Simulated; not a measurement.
# Relaxing ScBe5

The calculation used an electronic-structure code, DFT PBE, scalar-relativistic, plane waves, PAW. Cutoff 420 eV, Γ-centred k mesh, Gaussian smearing, no spin polarisation in the final step.

This is the end of a relaxation of cell and atoms.

```yaml
crystal:
  lattice:
    - [4.52319, 0.00000, 0.00000]
    - [-2.26159, 3.91720, 0.00000]
    - [0.00000, 0.00000, 3.51688]
  atoms:
    - { symbol: Sc, position: [0.00000, 0.00000, 0.00000] }
    - { symbol: Be, position: [0.33333, 0.66667, 0.00000] }
    - { symbol: Be, position: [0.66667, 0.33333, 0.00000] }
    - { symbol: Be, position: [0.50000, 0.00000, 0.50000] }
    - { symbol: Be, position: [0.50000, 0.50000, 0.50000] }
    - { symbol: Be, position: [0.00000, 0.50000, 0.50000] }
```

The zero of energy is the elements' standard structures at the same level; no fitted shifts are applied.

**Question.** What space group does it have?

**Answer.** P6/mmm (No. 191). Conventional cell: a = 4.523 Å, c = 3.517 Å. Around Sc lie 6 Be at 2.61 Å and 12 Be at 2.86 Å; around Be on Wyckoff site c (2 atoms of the primitive cell) lie 6 Be at 2.19 Å, 3 Sc at 2.61 Å and 3 Be at 2.61 Å; around Be on Wyckoff site g (3 atoms of the primitive cell) lie 8 Be at 2.19–2.26 Å.

**Question.** What is its formation energy per atom?

**Answer.** -0.19 eV/atom.

**Question.** Is it a metal?

**Answer.** Yes, bands cross the Fermi level on the 12×12×10 mesh.

The final run used a 12×12×10 mesh on its 6-atom cell and 0.10 eV smearing. The k mesh leaves about 4 meV/atom of noise in metals.

Cost: 2 runs of about 0.49 core-minutes in all, on Arm Neoverse V2 (shared hosts).